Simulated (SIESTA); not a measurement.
## HgS in SIESTA: the effect of functional

Crystal: HgS.

```
Hg S
1.0
     4.14500    0.00000    0.00000
    -2.07250    3.58968    0.00000
     0.00000    0.00000    9.49600
Hg S
3 3
Direct
  0.28020 0.28020 0.00000
  0.00000 0.71980 0.33333
  0.71980 0.00000 0.66667
  0.51110 0.51110 0.50000
  0.00000 0.48890 0.83333
  0.48890 0.00000 0.16667
```

Measurements of this composition are mostly on another form, of space group No. 152.

Alike in all runs:

```yaml
Program: SIESTA 5.4.2
Task: band structure
Basis: DZP (energy shift 0.003 Ry; two zetas on semicore shells)
Grid_cutoff: 800 Ry
Energy_shift: 0.003 Ry
k_mesh: 8 × 8 × 3
Occupations: fermi-dirac, width 0.05 eV
Spin: no spin polarisation
```

| functional | potentials or basis | gap on the mesh (eV) | pressure (GPa) | largest force (eV/Å) |
| --- | --- | --- | --- | --- |
| PBE | PseudoDojo 0.4 standard (PBE files) | ? | ? | ? |
| LDA | PseudoDojo 0.4 standard (LDA files) | 1.33 | -1.8 | 0.66 |
| PBEsol | PseudoDojo 0.4 standard (PBEsol files) | 1.38 | 0.4 | 0.78 |

Q: What does the run with functional PBE give?

A: gap on the mesh 1.44 eV; pressure 4.2 GPa; largest force 0.95 eV/Å.

Caveats: short orbitals over semicore shells can move pressures by several GPa; the valence orbitals were made in a potential fitted to the semicore shell under them, which widens gaps by tenths of an eV or more; spin-orbit coupling is left out, which moves the levels of the heavy elements; the basis of atomic orbitals isn't converged, which shifts pressures, moduli and gaps.

Wall times with 6 atoms in the input: PBEsol band structure, 42 s on one thread of Intel Xeon 6975P-C (Granite Rapids); PBE band structure, 45 s on one thread of Intel Xeon 6975P-C (Granite Rapids); LDA band structure, 2 min on one thread of Intel Xeon at 2.5 GHz (Skylake/Cascade Lake). Launch command of the longest: `siesta HgS.fdf > HgS.out 2>&1`. Each time covers all that its run computed. The hosts were shared with other jobs.
